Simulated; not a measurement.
# Relaxing Li3Au

Method: DFT PBE, scalar-relativistic, plane waves, PAW. (420 eV cutoff, 12×12×12 k-mesh, Gaussian smearing of 0.10 eV, no spin polarisation)

What was changed in Li3Hg: Hg → Au on all its sites, cell and atoms relaxed.

Spin–orbit coupling is left out, which can shift energies with elements as heavy as these.

Command:

```bash
dft run input.yaml --threads 1 --pin off --max-ram 2560MiB --backend cpu --events-out ev --progress --plain --runs-dir out
```

Input:

```yaml
crystal:
  lattice:
    - [-2.3249704633, 2.3249704633, 3.2873243074]
    - [2.3249704633, -2.3249704633, 3.2873243074]
    - [2.3249704633, 2.3249704633, -3.2873243074]
  atoms:
    - { symbol: Li, position: [0.75, 0.25, 0.5] }
    - { symbol: Li, position: [0.25, 0.75, 0.5] }
    - { symbol: Li, position: [0.5, 0.5, 0.0] }
    - { symbol: Au, position: [0.0, 0.0, 0.0] }
basis:
  ecutwfc: 420
kpoints:
  mp_grid: { grid: [12, 12, 12] }
hamiltonian:
  xc: pbe
scf:
  occupations: { method: gaussian, width: 0.1 }
output:
  forces: true
  stress: true
  eigenvalues: true
relax:
  adjacent_minimum: "off"
  f_tol: 0.01
  max_steps: 60
  cell: { stress_tol: 0.1 }
```

F is the free energy. Steps run on the plane waves of an earlier cell, but the last one, and at times one on the way, on a freshly chosen basis, so a repeated geometry can differ a little in energy.

Steps:

```csv
step,F − F(1) (eV),largest force component (eV/Å),V (Å³/atom),P (GPa)
1,0.0000,0.000,17.770,-3.40
2,-0.1032,0.000,15.470,0.30
3,-0.1036,0.000,15.635,-0.07
4,-0.1027,0.000,15.635,-0.07
```

Relaxed structure:

```xyz
4
Lattice="-2.2279 2.2279 3.1501 2.2279 -2.2279 3.1501 2.2279 2.2279 -3.1501" Properties=species:S:1:pos:R:3 pbc="T T T"
Li    0.0000    2.2279    1.5750
Li    2.2279    0.0000    1.5750
Li    0.0000    0.0000    3.1501
Au    0.0000    0.0000    0.0000
```

It takes space group Fm-3m (No. 225, cubic). Conventional cell: a = 6.301 Å, b = 6.301 Å, c = 6.301 Å, α = 90.00°, β = 90.00°, γ = 90.00°. Li (site symmetry -43m) has 4 Li at 2.73 Å and 4 Au at 2.73 Å as nearest neighbours. Around Li (site symmetry m-3m) lie 8 Li at 2.73 Å. Au (site symmetry m-3m) has 8 Li at 2.73 Å as nearest neighbours.

The run converged. Time: 90 s on 1 thread of Arm Neoverse N1 (shared host), peak memory 0.47 GiB.